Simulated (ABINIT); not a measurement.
BeSe in ABINIT: convergence with cutoff

Input of the first run (cutoff 17.5 Ha); the others differ in this setting and in those tied to it:

run.abi

```
# Pseudopotentials
pp_dirpath "./"
pseudos "Se.upf, Be.upf"

# Structure
acell 6.7747274576 6.7747274576 6.7747274576
rprim
     0.0000000000     0.7071067812     0.7071067812
     0.7071067812     0.0000000000     0.7071067812
     0.7071067812     0.7071067812     0.0000000000
ntypat 2
znucl 34 4
natom 2
typat 1 2
xcart
     7.1856835889     7.1856835889     7.1856835889
     0.0000000000     0.0000000000     0.0000000000

# Plane-wave basis
ecut 476.199259 eV

# k points
kptopt 1
ngkpt 9 9 9
nshiftk 1
shiftk 0.0 0.0 0.0

# Exchange and correlation
ixc 11

# Bands and occupations
nband 14
occopt 3
tsmear 0.00183747

# SCF cycle
nstep 100
tolvrs 1.0e-10

# Output
iomode 3
prtwf 0
prtden 0
prteig 0
prtebands 0
enunit 1
```

Potentials or basis: PseudoDojo NC SR PBE v0.4.1 standard.

Command:

```bash
$ abinit run.abi > log 2>&1
```

Hardware: 1 thread of Arm Neoverse V1, with other jobs on the host.

**Question.** The values tried are 17.5 Ha, 22 Ha, 26.5 Ha, 31 Ha, 37.5 Ha, 44 Ha, 50.5 Ha, 59.5 Ha, 70.5 Ha, loosest first. From which on does the gap on the mesh stay within 0.01 eV of the tightest run that finished?

**Answer.** From 37.5 Ha on.

| cutoff | energy less the tightest run, at zero smearing (meV/atom) | gap on the mesh (eV) | SCF cycles | CPU time (s) | peak memory (GiB) |
| --- | --- | --- | --- | --- | --- |
| 17.5 Ha | 61079.35 | 3.197 | 10 | 12 | 0.06 |
| 22 Ha | 17836.56 | 2.830 | 9 | 16 | 0.07 |
| 26.5 Ha | 3661.12 | 2.683 | 9 | 19 | 0.07 |
| 31 Ha | 495.04 | 2.631 | 9 | 27 | 0.07 |
| 37.5 Ha | 11.17 | 2.620 | 10 | 39 | 0.09 |
| 44 Ha | 0.59 | 2.620 | 9 | 51 | 0.1 |
| 50.5 Ha | 0.41 | 2.620 | 10 | 62 | 0.11 |
| 59.5 Ha | 0.15 | 2.620 | 9 | 67 | 0.12 |
| 70.5 Ha | 0.00 | 2.620 | 9 | 100 | 0.15 |

Against the tightest run, the energy stays within 1 meV/atom from 44 Ha on. The tightest run that finished is the yardstick and may itself not be fully converged.

Caveat, for the tightest run too: an odd mesh through Γ misses points on the zone boundary, where band edges often lie.
